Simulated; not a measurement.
Crystal: La.

```
La
1.0
     3.75000    0.00000    0.00000
    -1.87500    3.24760    0.00000
     0.00000    0.00000    6.07000
La
2
Cartesian
  1.8750 1.0825 4.5525
  0.0000 2.1651 1.5175
```

This isn't the form of La at room conditions, which is double hcp.

Base run:

* Program: an electronic-structure code
* Functional: r2SCAN
* Potentials or basis: all-electron LAPW, scalar-relativistic
* Cutoff: 121 eV
* Density cutoff: 484 eV
* Basis error allowed: 0.001 eV/atom
* k mesh: 8 × 8 × 5
* Occupations: fermi-dirac, width 0.05 eV
* Spin: no spin polarisation

Its results: pressure 0.9 GPa.

Problem. After a change of settings the same cell gave: pressure 2.0 GPa. Which change was it?
A. functional from r2SCAN to RPBE
B. functional from r2SCAN to PBEsol; potentials or basis from all-electron LAPW, scalar-relativistic to all-electron LAPW, non-relativistic
C. functional from r2SCAN to PBEsol; hubbard terms from none to La f U = 2 eV
D. functional from r2SCAN to PBEsol; potentials or basis from all-electron LAPW, scalar-relativistic to all-electron LAPW, inner shells corrected to Dirac's equation

Solution. A.

Not every run made on this cell is shown here.

Time and hardware: 15 timed runs behind this (inputs of 2 atoms) took 2.2 to 13 s of wall time each (median 5.5 s), on 2 threads of various AMD EPYC and Arm Neoverse processors. For example: RPBE band structure, 2.4 s; PBEsol band structure (3 runs), 8.4 to 13 s each. This isn't a like-for-like benchmark. The hosts were shared, so the times are rough. The program was a development build.
